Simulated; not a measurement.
COS on a (001) slab of PtSe$_{2}$ (P-3m1 (No. 164)), 3 planes, outer planes Se (top) and Se (bottom), 1 a cell of 49.3 Å², relaxed and still whole (its atoms last):

```yaml
crystal:
  lattice:
    - [7.54340, 0.00000, 0.00000]
    - [-3.77170, 6.53278, 0.00000]
    - [0.00000, 0.00000, 20.56081]
  atoms:
    - { symbol: Se, position: [0.33333, 0.16667, 0.38909] }
    - { symbol: Se, position: [0.33333, 0.66667, 0.38909] }
    - { symbol: Se, position: [0.83333, 0.16667, 0.38909] }
    - { symbol: Se, position: [0.83333, 0.66667, 0.38909] }
    - { symbol: Pt, position: [0.99995, 0.99988, 0.45183] }
    - { symbol: Pt, position: [0.00006, 0.50008, 0.45183] }
    - { symbol: Pt, position: [0.49997, 0.99989, 0.45187] }
    - { symbol: Pt, position: [0.50001, 0.50010, 0.45139] }
    - { symbol: Se, position: [0.16810, 0.33399, 0.51411] }
    - { symbol: Se, position: [0.16641, 0.83324, 0.51446] }
    - { symbol: Se, position: [0.66623, 0.33404, 0.51411] }
    - { symbol: Se, position: [0.66624, 0.83219, 0.51422] }
    - { symbol: O, position: [0.46354, 0.98189, 0.66313] }
    - { symbol: C, position: [0.64229, 0.07096, 0.66408] }
    - { symbol: S, position: [0.88220, 0.19094, 0.66440] }
```

Method: DFT PBE+D3(BJ), scalar-relativistic, plane waves, PAW. Cutoff 420 eV; k points 3×3×1 on the computed 15-atom cell (Γ-centred); Gaussian smearing, width 0.10 eV; no spin polarisation. A dipole correction removes the field between periodic images along c.

It binds with 0.28 eV a molecule against the clean slab and the free molecule (no zero-point or thermal terms); its shortest contact is S–Se 3.61 Å. Take first-order desorption with no barrier to adsorption, no reaction on the face and an assumed prefactor of 10^13 s⁻¹.

(1) How long does a molecule stay at 300 K?

(2) Where does its peak lie in a desorption experiment heated at 5 K/s?

(3) Is this physisorption or chemisorption?

## Answers

(1) τ = ν⁻¹·exp(E/k_BT) with k_BT = 0.0259 eV: E/k_BT = 10.8, so τ ≈ 5×10^-9 s. At about one hit a site a second (10⁻⁶ mbar) the coverage is near τ × 1 s⁻¹, so a layer needs roughly 2×10^2 mbar.

(2) The peak obeys E/(k_B·T_p²) = (ν/β)·exp(−E/k_BT_p). Solving gives T_p ≈ 110 K (E/k_BT_p = 29.6). An error of 0.1 eV in E moves it by about 39 K, and larger molecules have larger prefactors, which lowers it.

(3) The tightest contact, S–Se 3.61 Å, is 1.60 times the sum of covalent radii, and deformation and lateral interaction add up to -0.01 eV; about 0.01 e cross the plane between them. This is physisorption.

Wall time of the runs, where recorded: PBE+D3(BJ) single point (3 runs, 3 to 15 atoms), 2.5 to 21 s each on 4 threads; PBE+D3(BJ) cell relaxation (3 atoms), 1.7 min on one thread; PBE+D3(BJ) relaxation (5 runs, 3 to 15 atoms), 15 s to 11 min each on 4 threads. They ran on various AMD EPYC and Arm Neoverse processors. Launch command of the longest: `dft run input.yaml --threads 4 --pin off --max-ram 10240MiB --backend cpu --events-out ev --progress --plain --runs-dir out`. Each time covers all that its run computed. The hosts were shared, so the times are rough. The program was a development build.
